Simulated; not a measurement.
Take a crystal in which Mg has been replaced by Cd on all its sites, with the cell rescaled by a rough guess (in some cases also distorted within its space group) and nothing relaxed:

```yaml
crystal:
  lattice:
    - [3.78308, 0.00000, 0.00000]
    - [-1.89154, 3.27625, 0.00000]
    - [0.00000, 0.00000, 11.96290]
  atoms:
    - { symbol: Ca, position: [0.66667, 0.33333, 0.66056] }
    - { symbol: Ca, position: [0.33333, 0.66667, 0.33944] }
    - { symbol: Cd, position: [0.33333, 0.66667, 0.88094] }
    - { symbol: Cd, position: [0.66667, 0.33333, 0.11906] }
```

All numbers below come from DFT PBEsol, scalar-relativistic, plane waves, PAW.

Settings: cutoff 420 eV, Γ-centred mesh 12×12×4 on the computed 4-atom cell, Gaussian smearing of 0.10 eV; no spin polarisation.

(1) Will this cell want to expand or contract, and how hard?

(2) Is it a metal on this mesh?

(3) What is its energy against the elements in their standard states?

Answers

(1) The pressure is -3.3 GPa (positive in compression), so the cell would contract.

(2) Yes, a band crosses the Fermi level.

(3) +0.110 eV/atom at this unrelaxed geometry, with the elements in the same functional.

Time and hardware: 3 timed runs behind this took 0.71 to 31 s of wall time each, on 1 to 4 threads (processor not recorded). Of these: PBEsol single point, 31 s on one thread. Launch command of the longest: `dft run input.yaml --threads 1 --pin off --max-ram 1331MiB --backend cpu --events-out ev --progress --plain --runs-dir out`. The program was a development build.
